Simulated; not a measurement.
# ScGe: relaxation of cell and atoms with PBE

Crystal: ScGe.

```xyz
4
Lattice="2.0048 -5.0508 0.0000 2.0048 5.0508 0.0000 0.0000 0.0000 3.7750" Properties=species:S:1:pos:R:3 pbc="T T T"
Ge    2.0048    0.9042    2.8312
Ge    2.0048   -0.9042    0.9437
Sc    2.0048    3.6670    2.8312
Sc    2.0048   -3.6670    0.9437
```

The cell comes from a database or a generator and needn't be the stable form of this composition.

```
Program             : unnamed code
Task                : relaxation of cell and atoms
Functional          : PBE
Potentials or basis : built-in PAW
Cutoff              : 420 eV (not typed: the program's choice for these potentials)
k mesh              : 5 × 5 × 5
Occupations         : fermi-dirac, width 0.05 eV
Spin                : no spin polarisation
```

```yaml
Relaxed_volume: 19.31 Å³/atom
Relaxed_cell: a = 5.441 Å, b = 5.441 Å, c = 3.803 Å, α = 90.00°, β = 90.00°, γ = 136.70°
Space_group_after_relaxing_to_0.05_Å: Cmcm (No. 63)
Energy_gained_by_relaxing: 1.0 meV/atom
Ionic_steps: 4
Pressure_after_relaxing: 0.0 GPa
Largest_force_after_relaxing: 0.006 eV/Å
Band_gap_on_the_k_mesh: none (metal or under the smearing width)
```

Forces on the atoms (eV/Å):
```
Ge   0.000  0.006  0.000
Ge   0.000 -0.006  0.000
Sc   0.000 -0.004  0.000
Sc   0.000  0.004  0.000
```

The path:
```tsv
step	energy change (eV)	largest force (eV/Å)	volume (Å³)
1	0.0000	0.0560	76.45
2	-0.0036	0.0234	77.21
3	-0.0038	0.0060	77.23
4	-0.0039	0.0060	77.23
```

Final structure:
```yaml
crystal:
  lattice:
    - [2.00738, -5.05743, 0.00000]
    - [2.00738, 5.05743, 0.00000]
    - [0.00000, 0.00000, 3.80345]
  atoms:
    - { symbol: Ge, position: [0.40977, 0.59023, 0.75000] }
    - { symbol: Ge, position: [0.59023, 0.40977, 0.25000] }
    - { symbol: Sc, position: [0.13577, 0.86423, 0.75000] }
    - { symbol: Sc, position: [0.86423, 0.13577, 0.25000] }
```

Levels at points of the mesh, in eV from the Fermi level:
```
           k point  band 23  band 24  band 25  band 26  band 27  band 28
(0.00, 0.00, 0.00)    -1.18    -0.77     0.23     0.50     1.07     1.84
```

Run time: 9.6 s on 2 threads of Arm Neoverse V2, on a shared host, peak memory 0.4 GiB.

Caveat: the plane-wave basis is chosen anew once the cell has moved, so the energies of steps on either side of that aren't comparable.
